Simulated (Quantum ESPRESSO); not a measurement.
The system is SiO2.

```
Si O
1.0
     8.27706    0.00000    0.00000
     0.00000    4.40434    2.48102
     0.00000   -4.40434    2.48102
Si O
4 8
Direct
  0.06267 0.65976 0.33133
  0.56267 0.33133 0.65976
  0.43733 0.65976 0.33133
  0.93733 0.33133 0.65976
  0.95668 0.96807 0.53467
  0.50000 0.39658 0.39658
  0.04332 0.53467 0.96807
  0.75000 0.42639 0.73877
  0.45668 0.53467 0.96807
  0.25000 0.73877 0.42639
  0.54332 0.96807 0.53467
  0.00000 0.39658 0.39658
```

The cell comes from a database or a generator and needn't be the stable form of this composition.

| Item | Value |
| --- | --- |
| Program | Quantum ESPRESSO 7.5 |
| Task | single point |
| Functional | PBE |
| Potentials or basis | SSSP 1.3 efficiency PBE |
| Cutoff | 748 eV |
| Density cutoff | 5987 eV |
| k mesh | 4 × 6 × 6 |
| Occupations | fermi-dirac, width 0.05 eV |
| Spin | no spin polarisation |

On this cell: pressure 4.8 GPa; largest force 0.303 eV/Å; band gap on the k mesh 5.80 eV, direct.

The same run follows on a disturbed copy (atoms moved at random, drawn with an rms of 0.05 Å):

```xyz
12
Lattice="8.2771 0.0000 0.0000 0.0000 4.4043 2.4810 0.0000 -4.4043 2.4810" Properties=species:S:1:pos:R:3 pbc="T T T"
Si    0.5373    1.3954    2.4831
Si    4.6703   -1.4211    2.4898
Si    3.6711    1.4572    2.5005
Si    7.7340   -1.4774    2.4418
O     7.9509    1.9106    3.7293
O     4.1732    0.0188    1.9593
O     0.3316   -1.9248    3.7510
O     6.2071   -1.4083    2.8870
O     3.7924   -1.8822    3.7704
O     2.0622    1.3753    2.9348
O     4.4725    1.8879    3.7393
O     0.0420    0.0104    1.9770
```

Question: What changes?

Answer: The energy moves by +30.9 meV/atom; pressure 5.7 GPa; largest force 3.926 eV/Å; band gap on the k mesh 5.64 eV, direct.

Forces on the atoms (eV/Å):
```
Si   0.327  2.396 -0.691
Si  -1.193 -0.936 -0.673
Si  -3.209 -0.596 -1.847
Si   2.161  1.012  1.082
O   -0.777 -0.487  0.031
O    0.101 -0.217 -0.226
O   -0.101  0.103 -0.286
O   -0.008  0.222  0.398
O    0.068  0.317 -0.357
O    2.148 -0.053 -0.040
O    1.909  1.395  3.134
O   -1.426 -3.154 -0.525
```

Stress tensor (GPa, compression positive):
```
6.52 0.55 1.97
0.55 4.81 3.08
1.97 3.08 5.76
```

A k mesh can miss the band edges.

Run times: of two timed runs behind this (PBE single point; inputs of 12 atoms), the shorter took 8.3 min of wall time and the longer 17 min, on one thread of AMD EPYC 7R43 (Zen 3). Launch command: `OMP_NUM_THREADS=1 pw.x -in pw.in > pw.out`. The hosts were shared with other jobs.
